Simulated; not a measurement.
Runs of the program on GdNi. It takes space group Cmcm (No. 63, orthorhombic). The conventional cell has a = 3.778 Å, b = 10.365 Å, c = 4.221 Å, α = 90.00°, β = 90.00°, γ = 90.00°. Gd (site symmetry m2m) has 7 Ni at 2.90 to 2.99 Å as nearest neighbours. Ni (site symmetry m2m) has 2 Ni at 2.58 Å and 6 Gd at 2.90 to 2.92 Å as nearest neighbours.

```tsv
spin	gap on the mesh (eV)	pressure (GPa)	moment (μB)	largest force (eV/Å)
collinear, ferrimagnetic start	none	-0.2	0.00	0.14
collinear, ferromagnetic start	none	-0.2	14.44	0.12
collinear, antiferromagnetic start	none	-0.2	0.00	0.14
collinear, random start	none	-0.2	0.00	0.14
off	none	-2.2	-	(a)
```

Alike in all rows: task single point; level PBE; potentials or basis built-in PAW; cell as given; k mesh 8 × 8 × 6; cutoff (eV) 420; smearing fermi-dirac 0.05 eV.

Problem. Estimate the missing entries.

Solution. (a) 0.11.

Caveats: without U or exact exchange the f levels are misplaced, which can close gaps and shift moments and volumes; spin-orbit coupling is left out, which moves the levels of the heavy elements (some runs).

A k mesh can miss the band edges, and the runs leave out spin-orbit coupling on Gd.

A gap of «none» marks a metal or a gap under the smearing width.

Run times: 5 timed runs behind this (PBE single point; inputs of 4 atoms) took 38 to 91 s of wall time each (median 72 s), on 2 threads of Arm Neoverse V2. Launch command: `dft run input.yaml --threads 2 --pin off --max-ram 5632MiB --backend cpu --events-out ev --progress --plain --runs-dir out`. The hosts were shared with other jobs. The program was a development build.
